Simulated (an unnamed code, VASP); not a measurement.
# ZnSe (Stilleite): VASP beside the unnamed code

Wanted: the spread between two codes on one cell, functional and k mesh. The cell is taken from a series of runs on this material, whose earlier steps may have relaxed, scaled, displaced or heated it; both programs get it as it stands.

Program: the unnamed code. Level of theory: plane waves, with VASP 6.6.1 beside it; PBE with D3(BJ). Results are calculated unless marked as measured.

## 1. Set-up

Symmetry: F-43m, No. 216, cubic system. The conventional cell has a = 5.668 Å, b = 5.668 Å, c = 5.668 Å, α = 90.00°, β = 90.00°, γ = 90.00°. Nearest to Zn lie 4 Se at 2.45 Å. Se has 4 Zn at 2.45 Å nearest. Farther neighbours and most contacts between anions are not listed.

## 2. VASP: relaxation of cell and atoms, PBE with D3(BJ)

The relaxed volume is the usual yardstick between codes: in a stiff, nearly cubic crystal its relative difference is about their pressure difference at one cell divided by the bulk modulus.

Lines of VASP's logs that name or quote its potential files are left out.

File INCAR:

```
SYSTEM = ZnSe
PREC = Accurate
ENCUT = 500
EDIFF = 1E-07
NELM = 120
ISMEAR = 0
SIGMA = 0.01
LREAL = .FALSE.
ALGO = Normal
GGA = PE
IVDW = 12
NBANDS = 15
LORBIT = 11
LWAVE = .FALSE.
LCHARG = .FALSE.
ISIF = 3
IBRION = 2
NSW = 80
EDIFFG = -0.005
LASPH = .TRUE.
GGA_COMPAT = .FALSE.
NELMIN = 4
EFERMI = MIDGAP
```

File POSCAR:

```
ZnSe
1.0
    0.0000000000      2.8338000000      2.8338000000
    2.8338000000      0.0000000000      2.8338000000
    2.8338000000      2.8338000000      0.0000000000
Zn Se
1 1
Direct
    0.0000000000      0.0000000000      0.0000000000
    0.7500000000      0.7500000000      0.7500000000
```

File KPOINTS:

```
Automatic mesh
0
Gamma
8 8 8
0 0 0
```

PAW data sets: Zn and Se (PBE family, release 64).

Command:

```
mpirun -np 1 vasp_std
```

Numbers of over 12 decimals in the logs are rounded to 6 here.

The log of the run:

```text
[banner, memory and clock lines left out]
running    1 mpi-ranks, on    1 nodes
 distrk:  each k-point on    1 cores,    1 groups
 distr:  one band on    1 cores,    1 groups

 POSCAR found type information on POSCAR ZnSe
 POSCAR found :  2 types and       2 ions
 LDA part: xc-table for (Slater+PW92), standard interpolation
 POSCAR, INCAR and KPOINTS ok, starting setup
 FFT: planning ... GRIDC
 FFT: planning ... GRID_SOFT
 FFT: planning ... GRID
 WAVECAR not read
 entering main loop
       N       E                     dE             d eps       ncg     rms          rms(c)
DAV:   1     0.858046704716E+02    0.85805E+02   -0.87371E+03   870   0.134E+03
DAV:   2    -0.928788930786E+00   -0.86733E+02   -0.82193E+02   933   0.252E+02
DAV:   3    -0.626455857344E+01   -0.53358E+01   -0.53134E+01  1087   0.622E+01
DAV:   4    -0.630802236507E+01   -0.43464E-01   -0.43459E-01  1003   0.606E+00
DAV:   5    -0.630823298006E+01   -0.21061E-03   -0.21061E-03  1129   0.392E-01    0.475E+00
DAV:   6    -0.603841192123E+01    0.26982E+00   -0.56741E-01  1242   0.254E+01    0.363E+00
DAV:   7    -0.601978101015E+01    0.18631E-01   -0.16395E-01   975   0.377E+00    0.154E+00
DAV:   8    -0.601965482205E+01    0.12619E-03   -0.45526E-03  1139   0.680E-01    0.455E-01
DAV:   9    -0.601989983059E+01   -0.24501E-03   -0.11028E-03   989   0.263E-01    0.678E-02
DAV:  10    -0.602000226426E+01   -0.10243E-03   -0.17411E-04  1032   0.104E-01    0.203E-02
DAV:  11    -0.602000187021E+01    0.39405E-06   -0.32762E-05   990   0.476E-02    0.533E-03
DAV:  12    -0.602000306665E+01   -0.11964E-05   -0.43682E-06  1031   0.132E-02    0.333E-03
DAV:  13    -0.602000315200E+01   -0.85347E-07   -0.56425E-07   982   0.609E-03
   1 F= -.66645468E+01 E0= -.66645468E+01  d E =-.666455E+01
 curvature:   0.00 expect dE= 0.000E+00 dE for cont linesearch  0.000E+00
 trial: gam= 0.00000 g(F)=  0.288E-46 g(S)=  0.184E-03 ort = 0.000E+00 (trialstep = 0.100E+01)
 search vector abs. value=  0.184E-03
 bond charge predicted
       N       E                     dE             d eps       ncg     rms          rms(c)
DAV:   1    -0.601997172836E+01    0.31338E-04   -0.29349E-02  1073   0.340E+00    0.356E-01
DAV:   2    -0.601779084078E+01    0.21809E-02   -0.68959E-03  1080   0.226E+00    0.130E-01
DAV:   3    -0.601753164003E+01    0.25920E-03   -0.24643E-04   954   0.152E-01    0.622E-02
DAV:   4    -0.601746772766E+01    0.63912E-04   -0.42626E-05  1052   0.810E-02    0.246E-02
DAV:   5    -0.601746029292E+01    0.74347E-05   -0.97984E-06  1274   0.519E-02    0.202E-03
DAV:   6    -0.601746032226E+01   -0.29340E-07   -0.22865E-06   947   0.181E-02    0.215E-03
DAV:   7    -0.601746008170E+01    0.24055E-06   -0.24959E-07   896   0.958E-03    0.125E-03
DAV:   8    -0.601746012908E+01   -0.47375E-07   -0.66107E-08   463   0.547E-03
   2 F= -.66646228E+01 E0= -.66646228E+01  d E =-.760007E-04
 trial-energy change:   -0.000076  1 .order   -0.000065   -0.000184    0.000054
 step:   0.8157(harm=  0.7745)  dis= 0.00000  next Energy=    -6.664628 (dE=-0.809E-04)
 bond charge predicted
       N       E                     dE             d eps       ncg     rms          rms(c)
DAV:   1    -0.601803390079E+01   -0.57382E-03   -0.99726E-04  1066   0.630E-01    0.655E-02
DAV:   2    -0.601796009752E+01    0.73803E-04   -0.23085E-04  1080   0.405E-01    0.239E-02
DAV:   3    -0.601795064105E+01    0.94565E-05   -0.81703E-06   933   0.261E-02    0.115E-02
DAV:   4    -0.601794808024E+01    0.25608E-05   -0.13697E-06  1073   0.143E-02    0.448E-03
DAV:   5    -0.601794774244E+01    0.33779E-06   -0.30796E-07   940   0.941E-03    0.369E-04
DAV:   6    -0.601794775852E+01   -0.16080E-07   -0.90897E-08   467   0.378E-03
   3 F= -.66646274E+01 E0= -.66646274E+01  d E =-.805664E-04
 curvature:  -0.37 expect dE=-0.446E-06 dE for cont linesearch -0.446E-06
 trial: gam= 0.00000 g(F)=  0.579E-46 g(S)=  0.119E-05 ort =-0.148E-04 (trialstep = 0.963E+00)
 search vector abs. value=  0.119E-05
 reached required accuracy - stopping structural energy minimisation
```

Hardware: 1 MPI rank of Intel Xeon Platinum 8488C (Sapphire Rapids), shared host.

Parts of OUTCAR (step 2):

```text
ion  position               nearest neighbor table
   1  0.000  0.000  0.000-   2 2.45   2 2.45   2 2.45   2 2.45
   2  0.750  0.750  0.750-   1 2.45   1 2.45   1 2.45   1 2.45

  LATTYP: Found a face centered cubic cell.
 ALAT       =     5.6676000000

 Subroutine GETGRP returns: Found 24 space group operations
 (whereof 24 operations were pure point group operations)

The static configuration has the point symmetry T_d .

 Found     29 irreducible k-points:

   k-points           NKPTS =     29   k-points in BZ     NKDIM =     29   number of bands    NBANDS=     15

   dimension x,y,z NGX =    30 NGY =   30 NGZ =   30
   dimension x,y,z NGXF=    60 NGYF=   60 NGZF=   60

   ENCUT  =  500.0 eV  36.75 Ry    6.06 a.u.   7.31  7.31  7.31*2*pi/ulx,y,z

   NELECT =      18.0000    total number of electrons

 k-points in reciprocal lattice and weights: Automatic mesh
   0.00000000  0.00000000  0.00000000       0.002
   0.12500000  0.00000000  0.00000000       0.016
   0.25000000  0.00000000  0.00000000       0.016
   0.37500000  0.00000000  0.00000000       0.016
   0.50000000  0.00000000  0.00000000       0.008
   0.12500000  0.12500000  0.00000000       0.012
   0.25000000  0.12500000  0.00000000       0.047
   0.37500000  0.12500000  0.00000000       0.047
   0.50000000  0.12500000  0.00000000       0.047
[...]
-0.37500000  0.50000000  0.12500000       0.023
  -0.25000000  0.50000000  0.25000000       0.012

 Edisp (eV)   -0.64716

 average (electrostatic) potential at core
       1 -37.0755       2 -55.9520

 E-fermi :   2.2900

 k-point     1 :       0.0000    0.0000    0.0000
  band No.  band energies     occupation
    ...
      5      -4.5456      2.00000
      6      -4.5456      2.00000
      7       1.6388      2.00000
      8       1.6388      2.00000
      9       1.6388      2.00000
     10       2.9411      0.00000
     11       7.4383      0.00000
     12       7.4383      0.00000
     13       7.4383      0.00000
     14      11.5778      0.00000
    ...

 k-point     2 :       0.1250    0.0000    0.0000
  band No.  band energies     occupation
    ...
      5      -4.5471      2.00000
      6      -4.5470      2.00000
      7       0.3189      2.00000
      8       1.4859      2.00000
      9       1.4859      2.00000
     10       3.9261      0.00000
     11       7.3850      0.00000
     12       7.6932      0.00000
     13       7.6932      0.00000
     14      12.3207      0.00000
    ...

 k-point     3 :       0.2500    0.0000    0.0000
  band No.  band energies     occupation
    ...
      5      -4.5455      2.00000
      6      -4.5455      2.00000
      7      -1.4158      2.00000
      8       1.1593      2.00000
      9       1.1593      2.00000
     10       4.3944      0.00000
     11       8.0725      0.00000
     12       8.0725      0.00000
     13       8.2161      0.00000
     14      12.0843      0.00000
    ...

 Edisp (eV)   -0.64668

  Total       0.00406     0.00406     0.00406    -0.00000     0.00000    -0.00000
  in kB       0.14334     0.14334     0.14334    -0.00000     0.00000    -0.00000
  external pressure =        0.14 kB  Pullay stress =        0.00 kB

  energy-cutoff  :      500.00
  volume of cell :       45.38
      direct lattice vectors                 reciprocal lattice vectors
     0.000000000  2.830989642  2.830989642    -0.176616683  0.176616683  0.176616683
     2.830989642 -0.000000000  2.830989642     0.176616683 -0.176616683  0.176616683
     2.830989642  2.830989642 -0.000000000     0.176616683  0.176616683 -0.176616683

 POSITION                                       TOTAL-FORCE (eV/Angst)
 -----------------------------------------------------------------------------------
      0.00000      0.00000     -0.00000         0.000000      0.000000      0.000000
      4.24648      4.24648      4.24648        -0.000000     -0.000000     -0.000000
 -----------------------------------------------------------------------------------
    total drift:                                0.000000      0.000000      0.000000

  FREE ENERGIE OF THE ION-ELECTRON SYSTEM (eV)
  ---------------------------------------------------
  free  energy   TOTEN  =        -6.6646274091 eV

  energy  without entropy=       -6.6646274091  energy(sigma->0) =       -6.66462741

 reached required accuracy - stopping structural energy minimisation

 total charge
# of ion       s       p       d       tot
------------------------------------------
    1        0.535   0.449   9.786  10.770
    2        1.436   2.431   0.031   3.897
--------------------------------------------------
tot          1.971   2.880   9.816  14.667

[... 3 further parts left out ...]
```

CONTCAR:

```
ZnSe
   1.00000000000000
     0.0000000000000000    2.8309896418275917    2.8309896418275917
     2.8309896418275917   -0.0000000000000000    2.8309896418275917
     2.8309896418275917    2.8309896418275917   -0.0000000000000000
  Zn              Se
     1     1
Direct
     0.0000000000000000    0.0000000000000000    0.0000000000000000
     0.7500000000000000    0.7500000000000000    0.7500000000000000
```

## 3. The unnamed code: relaxation of cell and atoms, PBE with D3(BJ)

The unnamed code runs on its default PAW (the set named soft_2) files.

The same cell, functional, mesh and smearing now go to the unnamed code, which takes its cutoff from its data sets.

File input.yaml:

```yaml
crystal:
  lattice:
    - [0.0, 2.8338, 2.8338]
    - [2.8338, 0.0, 2.8338]
    - [2.8338, 2.8338, 0.0]
  atoms:
    - { symbol: Zn, position: [0.0, 0.0, 0.0] }
    - { symbol: Se, position: [0.75, 0.75, 0.75] }
kpoints:
  mp_grid: { grid: [8, 8, 8] }
hamiltonian:
  xc: pbe
  dispersion: d3bj
scf:
  occupations: { method: gaussian, width: 0.01 }
output:
  forces: true
  stress: true
  eigenvalues: true
relax:
  adjacent_minimum: "off"
  f_tol: 0.001
  max_steps: 60
  cell: { stress_tol: 0.01 }
```

Command:

```
dft run input.yaml --threads 4 --pin off --max-ram 9216MiB --backend cpu --events-out ev --progress --plain --runs-dir out
```

The log of the run:

```text
Engine: dft, aarch64-unknown-linux-gnu
Pseudopotentials: kind: paw
Pseudopotential: Zn, paw, valence charge 12, recommended cutoff 420 eV (normal), Zn.paw
Pseudopotential: Se, paw, valence charge 16, recommended cutoff 420 eV (normal), Se.paw
Functional definition: PBE
  parameter kappa = 0.804
  parameter beta = 0.066725
  exchange = pbe_x(kappa = kappa, mu = beta*pi^2/3)
  correlation = pbe_c(beta = beta)
Crystal: 2 atoms, lattice volume = 45.513 Å³
Basis set: ecut = 420 eV, 893 PW (Γ), exchange–correlation on 54×54×54 points (8 copies of the dense FFT grid, shifted against one another)
Bands: 18, of which v1, the nominal top of the filled ones, is band 14 counted from 1 (13 counted from 0)
Symmetry: 24 space group operations
Space group: F-43m (ITA 216), of the structure as read, at distance tolerance 3.6e-5 Å
k-points: 29 of 512 (time reversal used)
Non-local potential: Zn, projectors of the file, l = 0: 2, l = 1: 2, l = 2: 3, l = 3: 1
Non-local potential: Se, projectors of the file, l = 0: 2, l = 1: 2, l = 2: 3, l = 3: 1
PAW form: soft (Blöchl's): semilocal exchange-correlation on the pseudo side does not see the compensation charge
PAW one-centre angular grid: Zn, 590 points (default); XC on 64 Gauss nodes
PAW one-centre angular grid: Se, 590 points (default); XC on 64 Gauss nodes
Initial density: superposition of atomic densities (neutral atoms: chi_scale 0, normalization atom), corrected by the library's trained network
Initial wavefunctions: pseudopotential atomic-orbital guess
Functional: x = pbe(κ = 0.804, μ = 0.219515), c = pbe(β = 0.066725)
SCF iter   1: F=—  HF=-8790.171107 eV  |F-HF|=—  |Δ(HF+E_count)|=         —  Δρ=7.91e-4  dr2=4.17e-4  ethr=1.77e-3  ⟨swp⟩=6.0  Hψ=2688  notcnv=0
preconditioner: auto → none  [insulator: Δε(μ)=1.281 eV  Ē_g=11.918 eV  σ=0.010 eV  W_gap=1.00  n_scr=14 (ndim 8)  ℏωp=23.4 eV  f_vac=0.121  D(μ)=0.00/eV (n_scr^D=0)  ε∞_Penn≈4.8]
SCF iter   2: F=—  HF=-8790.170937 eV  |F-HF|=—  |Δ(HF+E_count)|=   1.70e-4  Δρ=3.62e-4  dr2=3.22e-5  ethr=1.49e-6  ⟨swp⟩=2.1  Hψ=1258  notcnv=0
SCF iter   3: F=—  HF=-8790.170955 eV  |F-HF|=—  |Δ(HF+E_count)|=   1.89e-5  Δρ=1.72e-4  dr2=7.22e-6  ethr=1.15e-7  ⟨swp⟩=2.0  Hψ=845  notcnv=0
SCF iter   4: F=—  HF=-8790.170956 eV  |F-HF|=—  |Δ(HF+E_count)|=   7.60e-8  Δρ=7.74e-5  dr2=1.04e-6  ethr=2.58e-8  ⟨swp⟩=2.0  Hψ=754  notcnv=0
SCF iter   5: F=—  HF=-8790.170959 eV  |F-HF|=—  |Δ(HF+E_count)|=   3.61e-6  Δρ=1.78e-5  dr2=2.20e-7  ethr=3.72e-9  ⟨swp⟩=2.0  Hψ=928  notcnv=0
SCF iter   6: F=-8790.170959 eV  HF=-8790.170959 eV  |F-HF|=4.97e-9  |Δ(HF+E_count)|=   1.04e-8  Δρ=4.32e-6  dr2=7.57e-9  ethr=3.57e-10  ⟨swp⟩=5.7  Hψ=2448  notcnv=0
SCF 1 converged in 6 iterations: F = -8790.170959 eV  dr2 = 7.57e-9
  greatest PAW one-centre occupation: 1.000 electrons in one spin orbital (limit 2), on the Se atom at site 1 (counted from 0), in its partial waves of l = 2
relax step   1: F+E_penalty+E_count = -8790.17095916 eV  Δ(F+E_penalty+E_count) = +0.000e0 eV  max|allowed force component| = 1.318e-16 eV/Å  Δτ_max = 0.0000 Å  P = -0.417 GPa  Ω = 45.513 Å³  (6 SCF iters, dr2 threshold 1.00e-7 eV, accepted)
[...]
relax step   2: F+E_penalty+E_count = -8790.17140889 eV  Δ(F+E_penalty+E_count) = -4.497e-4 eV  max|allowed force component| = 3.585e-17 eV/Å  Δτ_max = 0.0000 Å  P = -0.105 GPa  Ω = 45.285 Å³  energy of the carried Pulay correction = +7.672e-5 eV  (4 SCF iters, dr2 threshold 2.00e-7 eV, accepted)
[...]
relax step   3: F+E_penalty+E_count = -8790.17145963 eV  Δ(F+E_penalty+E_count) = -5.074e-5 eV  max|allowed force component| = 2.660e-17 eV/Å  Δτ_max = 0.0000 Å  P = +0.001 GPa  Ω = 45.209 Å³  energy of the carried Pulay correction = +1.025e-4 eV  (4 SCF iters, dr2 threshold 2.78e-8 eV, accepted)
[...]
relax step   4: F+E_penalty+E_count = -8790.17133574 eV  Δ(F+E_penalty+E_count) = +1.239e-4 eV  max|allowed force component| = 4.799e-17 eV/Å  Δτ_max = 0.0000 Å  P = +0.002 GPa  Ω = 45.209 Å³  stress off target by 1.79e-3 GPa  SCF on the basis re-selected at this cell (its energy is not comparable with the rows above)  (6 SCF iters)
basis re-selected at this cell: Δ(F+E_penalty+E_count) = +1.239e-4 eV, ΔP = +0.001 GPa vs the last step (what re-selecting the basis moved, of the pressure what is left beyond the Pulay correction that the steps carried, after the strain that the cell walked since its last selection, with what the two solves' SCF thresholds leave and, on support functions, any second-order correction that the steps lacked; it is no m [...]
SCF converged after 6 iterations
Free energy (F): -8790.171336 eV
Harris-Foulkes:  -8790.171336 eV  (|F-HF|=0.00e0)
Internal energy: -8790.171336 eV  (E = F + TS)
E sigma→0 (E₀):  -8790.171336 eV
Fermi energy:    7.528454 eV
--- Per-component energies (eV) ---
  E_band       = -379.386755
  E_kinetic    = 250.307748
  E_local      = -4380.814929  (includes V_loc(G=0)·N_el)
  E_nonlocal   = 18.278821
  E_hartree    = 2030.595754
  E_xc         = -241.616317
  E_vxc        = -150.442929  (∫ρ·V_xc dr)
  E_paw        = -3739.234451  (= ΣΔE_a)
  E_vpaw       = -177.906061  (= ΣTr[D̂ρ^β])
  E_aug_tail   = -0.000909  (compensation charges beyond the density's cutoff)
  E_ewald      = -2727.037536
  E_disp       = -0.649517  (pairwise vdW)
  E_smearing   = -0.000000  (= −TS)
  E_closure    = -0.000000  (closes the sum)
  Σ components = -8790.171336   (vs F -8790.171336, Δ=0.00e0)
--- Forces (eV/Å), atoms counted from 1 ---
  atom   1  Zn    -0.00000000     0.00000000     0.00000000
  atom   2  Se     0.00000000    -0.00000000    -0.00000000
  max |Σ_I F_I| component: 6.13e-17 eV/Å
--- Stress (GPa, compression-positive) ---
        0.001791      -0.000000      -0.000000
       -0.000000       0.001791       0.000000
       -0.000000       0.000000       0.001791
  P = ⅓ Tr σ = 0.0018 GPa (0.018 kbar)
--- Band table (eV; the first three rows and the last of 29) ---
  k-point 0: bands = [... 10 lower, 0.6856, 6.8709, 6.8709, 6.8709, 8.1859, 12.6795, 12.6795, 12.6795]
  k-point 1: bands = [... 10 lower, 0.6842, 5.5507, 6.7171, 6.7171, 9.1693, 12.6240, 12.9354, 12.9354]
  k-point 2: bands = [... 10 lower, 0.6857, 3.8103, 6.3887, 6.3887, 9.6367, 13.3157, 13.3157, 13.4547]
  k-point 28: bands = [... 10 lower, 0.9904, 2.1558, 4.0832, 4.1780, 12.3529, 12.4550, 13.8559, 14.5833]
--- Relaxed structure (3 steps of the walk, 3 accepted, 1 SCFs on fresh bases) ---
  F+E_penalty+E_count = -8790.17133574 eV   max|allowed force component| = 4.799e-17 eV/Å   (the final SCF, on the basis selected at the relaxed cell)
  cell:  # Å, volume = 45.2087 Å³
    - [0, 2.827467, 2.827467]
    - [2.827467, 0, 2.827467]
    - [2.827467, 2.827467, 0]
  atoms:
    - { symbol: Zn, position: [0, 0, 0] }
    - { symbol: Se, position: [0.75, 0.75, 0.75] }
```

It took 2.4 s on 4 threads of Arm Neoverse V2, shared host; peak memory 0.36 GiB.

The column dr2 measures how far the density is from self-consistency, as an energy; F and HF (Harris–Foulkes) agree once it is small.

## 4. Differences

Known differences besides the potentials themselves: the data sets hold 28 valence electrons in the unnamed code (on its default PAW (the set named soft_2) files) and 18 in VASP; the cutoff is 420 eV in the unnamed code and 500 eV in VASP; the unnamed code adds a Pulay correction to the stress that steers its cell, VASP none. Total energies have different zeros and are not compared.

The two programs side by side:

```csv
quantity,unnamed code,VASP,difference
volume (Å³),45.21,45.38,-0.37 %
"edge a after relaxation, in the typed setting (Å)",3.999,4.004,-0.12 %
```

## 5. Summary of results

- difference in volume (relaxation of cell and atoms, PBE with D3(BJ)): -0.37 %

What this shows: The difference in volume is -0.37 % (relaxation of cell and atoms, PBE with D3(BJ)), within the 1.2 % picked in this series as the mark of a large difference, as far as the stopping tolerances let one tell. The data sets hold unlike numbers of valence electrons (28 in the unnamed code and 18 in VASP), so part of the differences may come from the potentials. Such differences can come from data sets, numerical settings and the points named under the comparisons, not from the functional's error against experiment.

[Lines on the potential files, build, host, timing and source positions are cut from VASP's logs without a mark.]

[Logs are printed without paths, hosts, clocks, repeated set-up lines and the standing remarks that a program may print on its own settings, such as how far it seeks lower states.]

[Hosts, paths, dates, database ids (printed as entryN), source tags and the programs' standing remarks are cut or masked in the printed files.]

[VASP runs that did not converge can be left out without a line of their own.]
